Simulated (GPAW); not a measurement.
Wanted: an ASE script for a GPAW 26.7.0 run.

| Quantity | Value |
| --- | --- |
| Task | relaxation of cell and atoms |
| Functional | revPBE |
| Dispersion | D3(BJ) |
| Potentials or basis | the program's PAW data sets (release 1.2.1) made for this functional |
| Cutoff | 600 eV |
| Basis | pw |
| k mesh | 12 × 12 × 12 |
| Occupations | fermi-dirac, width 0.05 eV |
| Spin | no spin polarisation |
| Maxiter | 150 |
| Optimizer | BFGS |
| Fmax | 0.02 eV/Å |
| Max steps | 60 |
| Convergence | density=1e-05 forces=0.0001 |

The structure of Mo lies in Mo.xyz:

```xyz
1
Lattice="-1.5838089719 1.5838089719 1.5838089719 1.5838089719 -1.5838089719 1.5838089719 1.5838089719 1.5838089719 -1.5838089719" Properties=species:S:1:pos:R:3 pbc="T T T"
Mo     0.0000000000      0.0000000000      0.0000000000
```

One way to write it, as run:

run.py

```python
from ase.calculators.mixing import SumCalculator
from ase.filters import FrechetCellFilter
from ase.io import read, write
from ase.optimize import BFGS
from dftd3.ase import DFTD3
from gpaw import GPAW, PW

atoms = read('Mo.xyz')

calc = GPAW(mode=PW(600),
            xc='revPBE',
            kpts={'size': (12, 12, 12), 'gamma': True},
            occupations={'name': 'fermi-dirac', 'width': 0.05},
            nbands=16,
            convergence={'density': 1e-05, 'forces': 0.0001},
            maxiter=150,
            txt='gpaw.txt')
atoms.calc = SumCalculator([calc, DFTD3(method='revpbe', damping='d3bj')])
opt = BFGS(FrechetCellFilter(atoms), trajectory='relax.traj', logfile='-')
done = opt.run(fmax=0.02, steps=60)
calc.write('gs.gpw')
write('result.traj', atoms)
print('Converged:', done)
print('Cell:', atoms.cell.cellpar().round(4))
print('Volume:', round(atoms.get_volume(), 4))
print(atoms.get_scaled_positions().round(5))
```

Potentials or basis: the program's PAW data sets (release 1.2.1) made for this functional, pw.

Command:

```sh
$ OMP_NUM_THREADS=1 python run.py
```

Results of the run:

- Relaxed volume: 15.08 Å³/atom
- Relaxed cell: a = 2.696 Å, b = 2.696 Å, c = 2.696 Å, α = 109.47°, β = 109.47°, γ = 109.47°
- Space group after relaxing (to 0.05 Å): Im-3m (No. 229)
- Energy gained by relaxing: 35.9 meV/atom
- Ionic steps: 3
- Pressure after relaxing: -0.1 GPa
- Band gap on the k mesh: none (metal or under the smearing width)
- Dispersion energy per atom: -1.384 eV

Caveat: the real-space grid changes only in steps as the cell moves; pairwise dispersion overbinds metals, which lowers pressure and volume.

It took 21 s on 1 thread of Arm Neoverse V2, with other jobs on the host, peak memory 0.17 GiB.
